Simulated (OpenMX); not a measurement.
**RbBr: equation of state with PBE**

The system is RbBr.

```xyz
2
Lattice="0.0000 3.4270 3.4270 3.4270 0.0000 3.4270 3.4270 3.4270 0.0000" Properties=species:S:1:pos:R:3 pbc="T T T"
Rb    0.0000    0.0000    0.0000
Br    3.4270    3.4270    3.4270
```

```
Program                           : OpenMX 3.8.5
Task                              : equation of state
Functional                        : PBE
Potentials or basis               : OpenMX 2013 PBE set, Rb11.0-s3p2d2f1, Br7.0-s3p2d2f1, fixed grid of 42 × 42 × 42 points
k mesh                            : 7 × 7 × 7
Occupations                       : fermi-dirac, width 0.05 eV
Spin                              : no spin polarisation
Mixing scheme                     : rmm-diisk
SCF threshold                     : 1e-08 Ha
Solver                            : band
Grid points, held for all volumes : 42 × 42 × 42
```

The equilibrium volume is 43.31 Å³/atom (rough: see the caveat) and the bulk modulus is 12.8 GPa (rough).

Energy against volume, from the lowest point:
```tsv
volume (Å³/atom)	energy (meV/atom)
37.833	34.08
38.638	23.84
39.443	15.66
40.248	9.39
41.053	4.70
41.858	1.68
42.663	0.00
```

Caveat: the minimum lies near or beyond the end of the volumes run; volumes in these bases differ from converged ones by about 1 %, for some elements by several; the basis of atomic orbitals isn't converged, which shifts pressures, moduli and gaps.
